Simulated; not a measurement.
I: the effect of functional

Crystal: I.

```xyz
4
Lattice="3.6350 -2.3950 0.0000 3.6350 2.3950 0.0000 0.0000 0.0000 9.7934" Properties=species:S:1:pos:R:3 pbc="T T T"
I     3.6350   -0.7152    3.7646
I     3.6350    1.6799    1.1321
I     3.6350    0.7152    6.0288
I     3.6350   -1.6799    8.6613
```

Alike in all runs:

| Item | Value |
| --- | --- |
| Program | unnamed code |
| Task | band structure |
| Potentials or basis | all-electron LAPW, scalar-relativistic |
| Cutoff | 253 eV (chosen from the basis error) |
| Basis error allowed | 0.002 eV/atom |
| k mesh | 7 × 7 × 3 |
| Occupations | fermi-dirac, width 0.05 eV |
| Spin | no spin polarisation |

| functional | gap on the mesh (eV) | pressure (GPa) | largest force (eV/Å) |
| --- | --- | --- | --- |
| PBEsol | 1.29 | 0.1 | 0.76 |
| LDA | 1.24 | -0.9 | 0.72 |
| r2SCAN | ? | ? | ? |

What does the run with functional r2SCAN give?

gap on the mesh 1.60 eV; pressure 1.2 GPa; largest force 0.63 eV/Å.

Caveats: spin-orbit coupling is left out, which moves the levels of the heavy elements.

A k mesh can miss the band edges.

Runs at the PBE level aren't shown here.

Wall time of the runs with 4 atoms in the input: LDA band structure, 37 s; PBEsol band structure, 38 s; r2SCAN band structure, 41 s. They ran on 2 threads of Intel Xeon Platinum 8259CL (Skylake/Cascade Lake). Each time covers all that its run computed. The hosts were shared with other jobs. The program was a development build.
